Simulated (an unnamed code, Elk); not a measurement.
# Do two all-electron codes agree on AlN?

```yaml
crystal:
  lattice:
    - [0.00000, 1.97800, 1.97800]
    - [1.97800, 0.00000, 1.97800]
    - [1.97800, 1.97800, 0.00000]
  atoms:
    - { symbol: Al, position: [0.00000, 0.00000, 0.00000] }
    - { symbol: N, position: [0.50000, 0.50000, 0.50000] }
```

Atoms are numbered in the order listed.

The cell comes from COD entry 1523095, which wasn't checked; take it as a given geometry.

All numbers are computed: DFT, PBE, all-electron LAPW, scalar-relativistic (unnamed code); DFT, PBE, all-electron APW+lo, Dirac cores, scalar-relativistic bands (Elk 11.2.3 with local patches).

For LAPW: a Γ-centred 10×10×10 k mesh, Fermi–Dirac smearing of 0.02 eV, basis error target 1 meV/atom, no spin polarisation. Elk uses a Γ-centred 10×10×10 k mesh, Fermi–Dirac smearing of 0.0272 eV, R·Kmax = 8 on the mean sphere radius, lmax = 10; local orbitals for empty d or f shells were added to the species files.

Levels are in eV from the valence-band top of each run, named by the unnamed code's filling and matched by band index.

```
                                         quantity  unnamed    Elk  difference
                                    band gap (eV)   5.186   5.213      +0.027
third level below zero at X (0.500, 0.000, 0.500)  -7.823  -7.825      -0.002
  highest filled level at X (0.500, 0.000, 0.500)  -2.968  -2.970      -0.002
    lowest empty level at X (0.500, 0.000, 0.500)   5.186   5.213      +0.027
    lowest empty level at Γ (0.000, 0.000, 0.000)   6.658   6.663      +0.005
third level below zero at K (0.375, 0.375, 0.750)  -6.925  -6.927      -0.002
  highest filled level at K (0.375, 0.375, 0.750)  -2.457  -2.459      -0.002
    lowest empty level at K (0.375, 0.375, 0.750)   6.282   6.313      +0.031
```

Task: How closely do the listed levels (all under 8 eV) agree, and where least?

Result: On average within 10 meV; the largest difference is 31 meV, for the lowest empty level at K (0.375, 0.375, 0.750). Mesh, smearing or basis can differ between the runs, so the differences give a measure of numerical error and don't rank the programs.

Wall time of the runs with 2 atoms in the input: unnamed code, 7.7 s on one thread (processor not recorded). Some hosts were shared, and the unnamed code was a development build.
